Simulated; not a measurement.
Geometry optimisation: input, command and trajectory.

```yaml
crystal:
  lattice:
    - [-2.1014490504, 2.1014490504, 4.8543431758]
    - [2.1014490504, -2.1014490504, 4.8543431758]
    - [2.1014490504, 2.1014490504, -4.8543431758]
  atoms:
    - { symbol: "Y", position: [0.0, 0.0, 0.0] }
    - { symbol: Ge, position: [0.3687077562, 0.3687077562, 0.0] }
    - { symbol: Ge, position: [0.6312922438, 0.6312922438, 0.0] }
    - { symbol: Ru, position: [0.75, 0.25, 0.5] }
    - { symbol: Ru, position: [0.25, 0.75, 0.5] }
basis:
  ecutwfc: 500
kpoints:
  mp_grid: { grid: [12, 12, 12] }
hamiltonian:
  xc: r2scan
scf:
  occupations: { method: gaussian, width: 0.1 }
output:
  forces: true
  stress: true
  eigenvalues: true
  write_density: true
  write_potential: true
  elf: true
  volumetric_format: npy
relax:
  adjacent_minimum: "off"
  f_tol: 0.008
  max_steps: 50
  cell: { stress_tol: 0.08, p_target: 3.0 }
```

```bash
dft run input.yaml --threads 1 --pin off --max-ram 2560MiB --backend cpu --events-out ev --progress --plain --runs-dir out
```

All numbers below come from an electronic-structure code, DFT r2SCAN, scalar-relativistic, plane waves, PAW.

Of 4 frames 3 are shown, positions in Å and forces in eV/Å; the SCF threshold varies from step to step. Steps run on the plane waves of an earlier cell, with a Pulay correction in the pressure. The basis is chosen afresh for the last frame, the zero of the energies, and at times for earlier ones too; energy and pressure can step there, also at an unchanged geometry. Where two frames share a geometry here, they differ by under 2 meV/atom and 0.3 GPa. The relaxation lowers the enthalpy F + PV at the target pressure, so the free energy itself can rise.

```xyz
5
Lattice="-2.1014 2.1014 4.8543 2.1014 -2.1014 4.8543 2.1014 2.1014 -4.8543" Properties=species:S:1:pos:R:3:forces:R:3 pbc="T T T" step=1 free_energy_over_end_meV_per_atom=4.26 pressure_GPa=4.97
Y     0.0000    0.0000    0.0000    0.0000    0.0000    0.0000
Ge    0.0000    0.0000    3.5797    0.0000    0.0000    0.2742
Ge    0.0000    0.0000    6.1290    0.0000    0.0000   -0.2742
Ru    0.0000    2.1014    2.4272    0.0000    0.0000    0.0000
Ru    2.1014    0.0000    2.4272    0.0000    0.0000    0.0000
5
Lattice="-2.1130 2.1130 4.8674 2.1130 -2.1130 4.8674 2.1130 2.1130 -4.8674" Properties=species:S:1:pos:R:3:forces:R:3 pbc="T T T" step=2 free_energy_over_end_meV_per_atom=-1.30 pressure_GPa=2.24
Y     0.0000    0.0000    0.0000    0.0000    0.0000    0.0000
Ge    0.0000    0.0000    3.5948    0.0000    0.0000    0.0210
Ge    0.0000    0.0000    6.1400    0.0000    0.0000   -0.0210
Ru    0.0000    2.1130    2.4337    0.0000    0.0000    0.0000
Ru    2.1130    0.0000    2.4337    0.0000    0.0000    0.0000
5
Lattice="-2.1088 2.1088 4.8622 2.1088 -2.1088 4.8622 2.1088 2.1088 -4.8622" Properties=species:S:1:pos:R:3:forces:R:3 pbc="T T T" step=4 free_energy_over_end_meV_per_atom=0.00 pressure_GPa=3.00
Y     0.0000    0.0000    0.0000    0.0000    0.0000    0.0000
Ge    0.0000    0.0000    3.5954    0.0000    0.0000   -0.0064
Ge    0.0000    0.0000    6.1290    0.0000    0.0000    0.0064
Ru    0.0000    2.1088    2.4311    0.0000    0.0000    0.0000
Ru    2.1088    0.0000    2.4311    0.0000    0.0000    0.0000
```

Time: 6.1 min on 1 thread of Arm Neoverse V1, on a shared host, peak memory 1.2 GiB.